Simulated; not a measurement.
# LaMgNi4

Computed with an electronic-structure code (plane waves, PAW, 500 eV cutoff): r²SCAN, scalar-relativistic, collinear spin, Γ-centred 8×8×8 mesh, 0.05 eV Gaussian smearing; PAW files: the program's generated set soft_2.

```yaml
crystal:
  lattice:
    - [0.00000, 3.54020, 3.54020]
    - [3.54020, 0.00000, 3.54020]
    - [3.54020, 3.54020, 0.00000]
  atoms:
    - { symbol: La, position: [0.00000, 0.00000, 0.00000] }
    - { symbol: Mg, position: [0.75000, 0.75000, 0.75000] }
    - { symbol: Ni, position: [0.37696, 0.86911, 0.37696] }
    - { symbol: Ni, position: [0.37696, 0.37696, 0.37696] }
    - { symbol: Ni, position: [0.37696, 0.37696, 0.86911] }
    - { symbol: Ni, position: [0.86911, 0.37696, 0.37696] }
```

The chain of runs began from a structure of the Materials Project database, expanded in volume; all values here are this work's own. Such entries can be computed or ordered models and not known phases.

Magnetic state: ferromagnetic, site spin moments Ni 0.23 μB.

The cell has space group F-43m (read at 0.01 Å). In it the stress is 0.00, 0.00, 0.00, 0.00, 0.00, 0.00 GPa and the largest force component 0.005 eV/Å. Each change below starts from this cell, without further relaxation. Stress is in GPa, positive in compression, in the order xx, yy, zz, yz, xz, xy; energies are counted from the cell above and are free energies with the smearing's entropy, which match forces and stress in a metal.

Task: What happens when atom 5 (Ni) is moved by 0.05 Å along x?

Result: The energy changes by 7.8 meV per cell, and the force on it along the shift is -0.307 eV/Å (−F/u = 6.15 eV/Å²). Stress: 0.13, -0.07, -0.07, -0.03, 0.10, -0.10.
| atom | Fx (eV/Å) | Fy | Fz |
| --- | --- | --- | --- |
| La1 | 0.065 | -0.028 | 0.028 |
| Mg2 | 0.010 | -0.004 | 0.004 |
| Ni3 | 0.027 | 0.007 | -0.007 |
| Ni4 | 0.102 | 0.086 | 0.006 |
| Ni5 | -0.307 | -0.055 | 0.055 |
| Ni6 | 0.102 | -0.006 | -0.086 |
In a harmonic crystal the energy would rise by −½F·u = ½ × 6.15 × 0.05² eV = 7.7 meV, which matches.

Task: What stress follows from an engineering strain of 2 % in xy, atoms carried along?

Result: 0.04, 0.04, 0.02, 0.00, 0.00, -1.46 GPa; the energy changes by 8.1 meV per cell.
```tsv
atom	Fx (eV/Å)	Fy	Fz
La1	0.000	0.000	-0.088
Mg2	0.000	0.000	0.119
Ni3	0.021	-0.021	-0.012
Ni4	0.029	0.029	-0.003
Ni5	-0.029	-0.029	-0.003
Ni6	-0.021	0.021	-0.012
```
The change of the stress over the strain gives a clamped-atom stiffness of about 73 GPa for this component.
In a harmonic crystal the energy would rise by V(½Cε² − σ₀ε), with σ₀ the stress of the unstrained cell, = 8.1 meV, which matches.

Task: All atoms and the cell are disturbed at random:
```xyz
6
Lattice="0.0091 3.5527 3.5414 3.5958 -0.0142 3.5647 3.5806 3.5608 0.0010" Properties=species:S:1:pos:R:3 pbc="T T T"
La   -0.0021    0.1322    0.0820
Mg    5.2577    5.3350    5.3390
Ni    4.3635    2.5711    4.2908
Ni    2.6464    2.6740    2.6360
Ni    4.6395    4.3640    2.7680
Ni    2.8551    4.4471    4.4287
```
Give the energy change, the stress and the forces.

Result: 433.1 meV per cell; stress -1.26, 0.02, -1.28, -1.53, -0.93, -0.70 GPa.
| atom | Fx (eV/Å) | Fy | Fz |
| --- | --- | --- | --- |
| La1 | -0.032 | -1.266 | -0.411 |
| Mg2 | 0.523 | 0.372 | 0.101 |
| Ni3 | 0.795 | 0.192 | 1.038 |
| Ni4 | 0.081 | 0.321 | 0.001 |
| Ni5 | -0.663 | 0.421 | -0.572 |
| Ni6 | -0.705 | -0.040 | -0.157 |

No spin–orbit coupling, a notable omission for heavy elements. The run wasn't fully tested for a lower electronic state. So small a moment in a metal hangs on mesh and smearing, and semilocal functionals can overstate it, so the real crystal may have none. Site moments are of spin, integrated over atomic spheres.

Timing: 4 timed runs behind this (inputs of 6 atoms) needed 61 s to 3.4 min of wall time each, on 4 threads of Intel Xeon Platinum 8488C (Sapphire Rapids). Launch command: `dft run input.yaml --threads 4 --pin off --max-ram 7168MiB --backend cpu --events-out ev --progress --plain --runs-dir out`. The hosts were shared, so the times are rough. The program was a development build.
